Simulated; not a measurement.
Input and command of a calculation (plane waves; scalar-relativistic PAW potentials unless the input names others):

```yaml
crystal:
  lattice:
    - [-1.8857684256, -4.9807332473, 3.770094594]
    - [-1.8857684256, -4.9807332473, -3.770094594]
    - [5.6573052767, -4.9807332473, 0.0]
  atoms:
    - { symbol: Ru, position: [0.6660363637, 0.9160363637, 0.1841546421] }
    - { symbol: Zr, position: [0.1389566059, 0.3889566059, 0.1776734961] }
    - { symbol: Zr, position: [0.8938093612, 0.1438093612, 0.6770053401] }
    - { symbol: Zr, position: [0.3862842663, 0.6362842663, 0.6818617701] }
    - { symbol: Zr, position: [0.6055971361, 0.3646932599, 0.3218176528] }
    - { symbol: Zr, position: [0.1146932599, 0.8555971361, 0.3218176528] }
    - { symbol: Zr, position: [0.8528570515, 0.6049450703, 0.820829174] }
    - { symbol: Zr, position: [0.3549450703, 0.1028570515, 0.820829174] }
    - { symbol: Si, position: [0.4307190695, 0.6807190695, 0.0395841971] }
    - { symbol: Si, position: [0.9315435711, 0.1815435711, 0.0434713189] }
    - { symbol: Si, position: [0.6885669032, 0.9385669032, 0.5345070528] }
    - { symbol: Si, position: [0.1812435429, 0.4312435429, 0.5383507954] }
    - { symbol: Si, position: [0.8125611892, 0.5768007549, 0.4518878449] }
    - { symbol: Si, position: [0.3268007549, 0.0625611892, 0.4518878449] }
    - { symbol: Si, position: [0.0526622715, 0.8127235829, 0.9671610221] }
    - { symbol: Si, position: [0.5627235829, 0.3026622715, 0.9671610221] }
basis:
  ecutwfc: 420
  xc_grid: 2
kpoints:
  mp_grid: { grid: [7, 7, 6], shift: [0.0, 0.0, 0.5] }
hamiltonian:
  xc: pbe
scf:
  occupations: { method: gaussian, width: 2.0 }
  max_iter: 60
output:
  forces: true
  eigenvalues: true
```

```bash
dft run input.yaml --threads 4 --pin off --max-ram 10240MiB --backend cpu --events-out ev --progress --plain --runs-dir out
```

Abridged log:
```
band count auto-derived: 106 (N_el = 132.0; filled up to band 66; 82 by the electrons, moments and atoms)
Pseudopotentials: kind: paw
Pseudopotential: Ru, paw, valence charge 16, recommended cutoff 420 eV (normal)
Pseudopotential: Zr, paw, valence charge 12, recommended cutoff 420 eV (normal)
Pseudopotential: Si, paw, valence charge 4, recommended cutoff 420 eV (normal)
Functional definition: PBE
Crystal: 16 atoms, lattice volume = 283.285 Å³
Basis set: ecut = 420 eV, 5523 PW (Γ), exchange–correlation on 90×90×108 points (8 copies of the dense FFT grid, shifted against one another)
Bands: 106, of which v1, the nominal top of the filled ones, is band 66 counted from 1 (65 counted from 0)
Symmetry: 2 space group operations
Space group: Cm (ITA 8), of the structure as read, at distance tolerance 6.6e-5 Å
k-points: 84 of 294 (time reversal used)
Initial density: superposition of atomic densities (neutral atoms: chi_scale 0, normalization atom), corrected by the library's trained network
Initial wavefunctions: pseudopotential atomic-orbital guess
Functional: x = pbe(κ = 0.804, μ = 0.21951497), c = pbe(β = 0.06672455)
SCF iter   1: F=—  HF=-40273.682767 eV  |F-HF|=—  |Δ(HF+E_count)|=         —  Δρ=1.02e-2  dr2=5.03e-1  ethr=1.77e-3  ⟨swp⟩=5.7  Hψ=36897  notcnv=0
SCF iter   2: F=—  HF=-40273.628241 eV  |F-HF|=—  |Δ(HF+E_count)|=   5.45e-2  Δρ=5.89e-3  dr2=1.77e-1  ethr=3.81e-4  ⟨swp⟩=1.0  Hψ=10248  notcnv=0
SCF iter   3: F=—  HF=-40273.597899 eV  |F-HF|=—  |Δ(HF+E_count)|=   3.03e-2  Δρ=7.72e-4  dr2=1.71e-3  ethr=1.34e-4  ⟨swp⟩=2.6  Hψ=11146  notcnv=0
SCF iter   4: F=—  HF=-40273.597643 eV  |F-HF|=—  |Δ(HF+E_count)|=   2.56e-4  Δρ=1.78e-4  dr2=1.31e-4  ethr=1.30e-6  ⟨swp⟩=2.3  Hψ=14541  notcnv=0
SCF iter   5: F=—  HF=-40273.597632 eV  |F-HF|=—  |Δ(HF+E_count)|=   1.10e-5  Δρ=4.05e-5  dr2=7.07e-6  ethr=9.96e-8  ⟨swp⟩=2.6  Hψ=15266  notcnv=0
SCF iter   6: F=—  HF=-40273.597648 eV  |F-HF|=—  |Δ(HF+E_count)|=   1.60e-5  Δρ=8.95e-6  dr2=3.27e-7  ethr=5.36e-9  ⟨swp⟩=2.3  Hψ=14389  notcnv=0
SCF iter   7: F=-40273.597648 eV  HF=-40273.597648 eV  |F-HF|=6.88e-9  |Δ(HF+E_count)|=   1.84e-8  Δρ=1.81e-6  dr2=1.48e-8  ethr=7.58e-11  ⟨swp⟩=8.2  Hψ=33764  notcnv=0
SCF 1 converged in 7 iterations: F = -40273.597648 eV  dr2 = 1.48e-8
SCF converged after 7 iterations
Free energy (F): -40273.597648 eV
Harris-Foulkes:  -40273.597648 eV  (|F-HF|=6.88e-9)
Internal energy: -40254.476612 eV  (E = F + TS)
E sigma→0 (E₀):  -40264.037130 eV
Entropy (-TS):   -19.121036 eV (-1195.065 meV/atom)
Fermi energy:    13.444274 eV
--- Forces (eV/Å), atoms counted from 1 ---
  atom   1  Ru     0.12849259     0.15786937     0.00000000
  atom   2  Zr     0.02127789    -0.19918064     0.00000000
  atom   3  Zr    -0.12952723    -0.03560135     0.00000000
  atom   4  Zr    -0.02168344    -0.34742113     0.00000000
  atom   5  Zr    -0.08699494     0.16765919    -0.04277182
  atom   6  Zr    -0.08699494     0.16765919     0.04277182
  atom   7  Zr     0.11559795     0.01791264    -0.16891453
  atom   8  Zr     0.11559795     0.01791264     0.16891453
  atom   9  Si    -0.09530264    -0.16103056     0.00000000
  atom  10  Si    -0.02440810     0.25535891     0.00000000
  atom  11  Si     0.05329080     0.21558319     0.00000000
  atom  12  Si    -0.00098972     0.18133910     0.00000000
  atom  13  Si    -0.01883788    -0.07319027    -0.15318870
  atom  14  Si    -0.01883788    -0.07319027     0.15318870
  atom  15  Si     0.02465672    -0.14580311    -0.13345097
  atom  16  Si     0.02465672    -0.14580311     0.13345097
```

Task: What is wrong with this input?

Result: The fault is a smearing of electronvolts (scf.occupations: {"method": "gaussian", "width": 0.1} → {"method": "gaussian", "width": 2.0}, the first being the value of the sound run). Setting it back cures it. The run converged all the same, with an energy at zero smearing 39.88 meV/atom above the reference's, largest force 0.348 eV/Å, no gap on the mesh, so convergence alone doesn't show that an input is right. A reference run on usual settings, whose relaxation ended at this geometry, converged, and the end of its own relaxation has largest force 0.009 eV/Å, no gap on the mesh.

It took 61 s on 4 threads of Intel(R) Xeon(R) Processor @ 2.70GHz (shared host), peak memory 2.2 GiB.